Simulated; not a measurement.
A run on a 3-atom cell of ZrO2 started from a crystallographic database left the output below. Cell and atoms come from a relaxation with r2SCAN.

The cell:
```
CELL_PARAMETERS angstrom
0.00000 2.54471 2.54471
2.54471 0.00000 2.54471
2.54471 2.54471 0.00000
ATOMIC_POSITIONS crystal
Zr 0.00000 0.00000 0.00000
O 0.25000 0.25000 0.25000
O 0.75000 0.75000 0.75000
```

The log, with set-up remarks and timings taken out:
```
Pseudopotential: Zr, paw, valence charge 12, recommended cutoff 420 eV (normal)
Pseudopotential: O, paw, valence charge 6, recommended cutoff 420 eV (normal)
Functional definition: PBE
Crystal: 3 atoms, lattice volume = 32.957 Å³
Basis set: ecut = 420 eV, 645 PW (Γ)
Bands: 16, of which v1, the nominal top of the filled ones, is band 12 counted from 1 (11 counted from 0)
Symmetry: 48 space group operations
Space group: Fm-3m (ITA 225)
k-points: 8 of 64
Free energy (F): -5323.813509 eV
Fermi energy:    12.157908 eV
--- Per-component energies (eV) ---
  E_band       = -60.698618
  E_kinetic    = 688.032340
  E_local      = -1139.759903
  E_nonlocal   = 171.145394
  E_hartree    = 376.461189
  E_xc         = -312.140868
  E_vxc        = -383.086339
  E_paw        = -3268.850949
  E_vpaw       = -149.957282
  E_ewald      = -1838.705736
--- G₀W₀: contour deformation, 6 samples at zero and on the imaginary axis and 1 off it, 64 q-points, 53 empty bands' worth ---
    ik  band        ε_KS         Σx   Σc(E_QP)       V_xc       Z   E_QP_lin       E_QP  E_QP is
     0    11     11.6249   -26.1603     4.8866   -21.0435  0.7617    11.3941    11.3947  root
     0    12     11.6249   -26.1603     4.8866   -21.0435  0.7617    11.3941    11.3947  root
     0    13     15.5186   -10.3887    -5.3428   -16.8849  0.8013    16.6876    16.6720  root
     0    14     15.5186   -10.3887    -5.3428   -16.8849  0.8013    16.6876    16.6720  root
     1    11     10.8587   -25.0357     4.6700   -20.0551  0.7596    10.5468    10.5481  root
     1    12     10.8587   -25.0357     4.6700   -20.0551  0.7596    10.5468    10.5481  root
     1    13     16.2119   -11.7289    -5.1897   -18.1593  0.7898    17.4725    17.4525  root
     1    14     16.2119   -11.7289    -5.1897   -18.1593  0.7898    17.4725    17.4525  root
     2    11     10.5172   -25.9394     5.1005   -20.4773  0.7528    10.1536    10.1555  root
     2    12     10.5172   -25.9394     5.1005   -20.4773  0.7528    10.1536    10.1555  root
     2    13     16.1554   -10.8718    -5.4989   -17.6125  0.7939    17.4174    17.3971  root
     2    14     16.1554   -10.8718    -5.4989   -17.6125  0.7939    17.4174    17.3971  root
     3    11     11.5840   -26.4392     4.9079   -21.3270  0.7607    11.3792    11.3797  root
     3    12     11.5840   -26.4392     4.9079   -21.3270  0.7607    11.3792    11.3797  root
     3    13     16.1376   -10.5196    -5.6652   -17.4101  0.7927    17.3833    17.3629  root
     3    14     16.3501   -11.9933    -5.0343   -18.2539  0.7882    17.5958    17.5763  root
     4    11     10.9485   -25.7634     4.8739   -20.6173  0.7574    10.6753    10.6763  root
     4    12     11.0071   -25.6728     4.7872   -20.6299  0.7586    10.7506    10.7515  root
     4    13     16.3271   -11.8121    -4.9152   -17.9199  0.7906    17.5375    17.5197  root
     4    14     16.5724   -10.9603    -5.7455   -17.9844  0.7860    17.8752    17.8510  root
     5    11     10.1694   -25.4517     5.0085   -20.0766  0.7506     9.8007     9.8028  root
     5    12     11.5557   -26.4320     4.8597   -21.3836  0.7608    11.3665    11.3669  root
     5    13     15.9660   -10.8151    -5.2029   -17.1919  0.7989    17.1564    17.1398  root
     5    14     16.8482   -12.2407    -5.3372   -18.8816  0.7792    18.1775    18.1519  root
     6    11     10.6476   -25.4313     4.7477   -20.4582  0.7549    10.4215    10.4222  root
     6    12     12.1579   -26.6727     4.8379   -21.7093  0.7639    12.0323    12.0326  root
     6    13     15.9606   -11.1837    -4.7849   -17.0654  0.7964    17.0712    17.0574  root
     6    14     16.8948   -10.8029    -6.1127   -18.2286  0.7787    18.2364    18.2078  root
     7    11     10.7801   -25.4464     4.6854   -20.5537  0.7564    10.5723    10.5729  root
     7    12     11.9563   -26.5178     4.8709   -21.4915  0.7628    11.8007    11.8009  root
     7    13     16.6040   -12.2125    -4.8799   -18.3116  0.7849    17.8428    17.8231  root
     7    14     16.7418   -10.9403    -5.8329   -18.0526  0.7824    18.0466    18.0212  root
```

The points are ik 0 = (0, 0, 0) (Γ), ik 1 = (0, 0, 1/4), ik 2 = (0, 0, -1/2), ik 3 = (0, 1/4, 1/4), ik 4 = (0, 1/4, -1/2), ik 5 = (0, 1/4, -1/4), ik 6 = (0, -1/2, -1/2), ik 7 = (1/4, -1/2, -1/4); band 12 is the last filled one.

Q: Which of these blocks stood in the input: relax, gw, phonons, dielectric, magnetization (spin_orbit)?

A: gw. The quasiparticle table needs the gw block.

Q: Which k mesh was typed?

A: 4×4×4, Γ-centred.

Q: How were the bands filled?

A: Fixed occupations.

Run as `dft run input.yaml --threads 2 --pin off --max-ram 3686MiB --backend cpu --events-out ev --progress --plain --runs-dir out`. Wall time 2.5 s on 2 threads of Arm Neoverse V2, with other jobs on the host, load about 0.4 per core; peak host memory 0.27 GiB.

(Simulation; spin polarisation is off.)
